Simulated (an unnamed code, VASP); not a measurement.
## TlBr in VASP and in the unnamed code

File INCAR:

```
PREC = Accurate ; ENCUT = 520
EDIFF = 1E-7 ; ISMEAR = 0
SIGMA = 0.1 ; LREAL = F
LASPH = T ; NELM = 100
ALGO = Normal ; ISIF = 2
LWAVE = F ; LCHARG = F
GGA = PE ; IVDW = 12
NBANDS = 17
```

File KPOINTS:

```
regular mesh
0
Gamma
  6 6 6
```

POSCAR

```
TlBr
1.0
    0.0000000000      3.3420417635      3.3420417635
    3.3420417635      0.0000000000      3.3420417635
    3.3420417635      3.3420417635      0.0000000000
Tl Br
1 1
Direct
    0.0000000000      0.0000000000      0.0000000000
    0.5000000000      0.5000000000      0.5000000000
```

Input for the unnamed code:

```yaml
crystal:
  lattice:
    - [0.0, 3.3420417635, 3.3420417635]
    - [3.3420417635, 0.0, 3.3420417635]
    - [3.3420417635, 3.3420417635, 0.0]
  atoms:
    - { symbol: Tl, position: [0.0, 0.0, 0.0] }
    - { symbol: Br, position: [0.5, 0.5, 0.5] }
basis:
  ecutwfc: 420
kpoints:
  mp_grid: { grid: [6, 6, 6] }
hamiltonian:
  xc: pbe
  dispersion: d3bj
scf:
  occupations: { method: gaussian, width: 0.1 }
output:
  forces: true
  stress: true
  eigenvalues: true
```

The cell comes from a database or a generator and needn't be the stable form of this composition.

Alike in both runs: task single point; functional PBE; dispersion D3(BJ); k mesh 6 × 6 × 6; occupations gaussian, width 0.1 eV; no spin polarisation.

|  | VASP | unnamed code |
| --- | --- | --- |
| version | VASP 6.6.1 | unnamed code |
| potentials or method | VASP PAW PBE potentials, release 64 (Tl_d, Br) | scalar-relativistic, plane waves, PAW |
| plane-wave cutoff (eV) | 520 | 420 |
| valence electrons in the cell | 20 | 20 |

```tsv
	VASP	unnamed code	unnamed code less VASP
gap on the k mesh at the Fermi level (eV)	2.18	2.17	-0.007
least direct gap on the mesh (eV)	2.18	2.17	-0.007
pressure (GPa)	1.3	1.3	+0.03
```

The unnamed code warned: «dispersion_switch_in_reach».

Caveats: spin-orbit coupling is left out, which as a rule narrows the gap of such compounds by several tenths of an eV. A k mesh can miss the band edges. Expect the measured gap to be larger: semilocal functionals such as PBE lack the derivative discontinuity.

How long it took:

- unnamed code: 3.8 s of wall time on 1 thread of an Intel Xeon Platinum 8488C (Sapphire Rapids), started by `dft run input.yaml --threads 1 --pin off --max-ram 2560MiB --backend cpu --events-out ev --progress --plain --runs-dir out`.

Each time is that of a single run on a host shared with other jobs, which can slow it. A time includes anything else that the run computed. The unnamed code was a development build. These times show the scale of the cost.
